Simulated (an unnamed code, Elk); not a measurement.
InSe by two all-electron programs

```
In Se
1.0
     5.86790   -2.05500    0.00000
     5.86790    2.05500    0.00000
    -1.59942    0.00000    4.32366
In Se
2 2
Direct
  0.88400 0.88400 0.00500
  0.11600 0.11600 0.99500
  0.66000 0.66000 0.64200
  0.34000 0.34000 0.35800
```

Atoms are numbered in the order listed.

Conventional cell: a = 11.736 Å, b = 4.110 Å, c = 4.610 Å, α = 90.00°, β = 110.30°, γ = 90.00°. Around In (atom 1) lie 3 Se at 2.58 to 2.78 Å and 1 In at 2.74 Å. Se (atom 3) has 3 In at 2.58 to 2.78 Å as nearest neighbours.

The cell comes from COD entry 1540841, which wasn't checked; take it as a given geometry.

No spin–orbit coupling, which matters for the heavy atoms here.

Methods: DFT, PBE, all-electron LAPW, scalar-relativistic (unnamed code); DFT, PBE, all-electron APW+lo, Dirac cores, scalar-relativistic bands (Elk 11.2.3 with local patches).

For LAPW: a Γ-centred 7×7×6 k mesh, Fermi–Dirac smearing of 0.02 eV, basis error target 0.5 meV/atom, no spin polarisation. Elk uses a Γ-centred 6×6×6 k mesh, Fermi–Dirac smearing of 0.0136 eV, R·Kmax = 8 on the mean sphere radius, lmax = 10.

Levels are in eV from the valence-band top of each run, named by the unnamed code's filling and matched by band index.

| quantity | unnamed code | Elk | difference |
| --- | --- | --- | --- |
| band gap (eV) | 0.924 | 0.932 | +0.008 |
| third level below zero at D (-0.746, -0.254, 0.500) | -2.330 | -2.317 | +0.013 |
| highest filled level at D (-0.746, -0.254, 0.500) | -1.263 | -1.250 | +0.013 |
| lowest empty level at D (-0.746, -0.254, 0.500) | 1.166 | 1.172 | +0.006 |
| third empty level at D (-0.746, -0.254, 0.500) | 3.696 | 3.712 | +0.016 |
| third level below zero at C (-0.285, 0.285, 0.000) | -1.727 | -1.712 | +0.015 |
| highest filled level at C (-0.285, 0.285, 0.000) | -1.145 | -1.136 | +0.009 |
| lowest empty level at C (-0.285, 0.285, 0.000) | 2.201 | 2.216 | +0.015 |
| third empty level at C (-0.285, 0.285, 0.000) | 3.491 | 3.499 | +0.008 |
| third level below zero at M2 (-0.500, -0.500, 0.500) | -1.393 | -1.379 | +0.014 |
| highest filled level at M2 (-0.500, -0.500, 0.500) | -0.518 | -0.505 | +0.013 |
| lowest empty level at M2 (-0.500, -0.500, 0.500) | 2.373 | 2.383 | +0.010 |
| third empty level at M2 (-0.500, -0.500, 0.500) | 3.266 | 3.272 | +0.006 |

Question: How closely do the listed levels (all under 8 eV) agree, and where least?

Answer: On average within 11 meV; the largest difference is 16 meV, for the third empty level at D (-0.746, -0.254, 0.500). Mesh, smearing or basis can differ between the runs, so the differences give a measure of numerical error and don't rank the programs.

Wall-clock times with 4 atoms in the input: unnamed code, 1.7 min on one thread of Intel Xeon 6975P-C (Granite Rapids). The hosts were shared, so the times are rough. The unnamed code was a development build.
